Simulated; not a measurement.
**CdTe: the effect of functional**

Crystal: CdTe.

```
Te Cd
1.0
     4.66395    0.00000    0.00000
    -2.33198    4.03910    0.00000
     0.00000    0.00000    7.65278
Te Cd
2 2
Direct
  0.66667 0.33333 0.87464
  0.33333 0.66667 0.37464
  0.66667 0.33333 0.50036
  0.33333 0.66667 0.00036
```

Measurements of this composition are mostly on another form, of space group No. 216.

The cell isn't the ideal one: volume scaled by 1.02.

Alike in all runs:

* Program: an electronic-structure code
* Task: single point
* Potentials or basis: all-electron LAPW, scalar-relativistic
* Cutoff: 223 eV (chosen from the basis error)
* Basis error allowed: 0.002 eV/atom
* k mesh: 7 × 7 × 4
* Occupations: fermi-dirac, width 0.05 eV
* Spin: no spin polarisation

```csv
functional,gap on the mesh (eV),pressure (GPa)
LDA,0.37,-3.3
PBEsol,0.53,-1.9
r2SCAN,?,?
```

Q: What does the run with functional r2SCAN give?

A: gap on the mesh 1.15 eV; pressure -0.8 GPa.

Caveats: spin-orbit coupling is left out, which moves the levels of the heavy elements.

Wall-clock times with 4 atoms in the input: LDA single point, 32 s; PBEsol single point, 34 s; r2SCAN single point, 37 s. They ran on 2 threads of Arm Neoverse V1. This isn't a like-for-like benchmark. The hosts were shared with other jobs. The program was a development build.
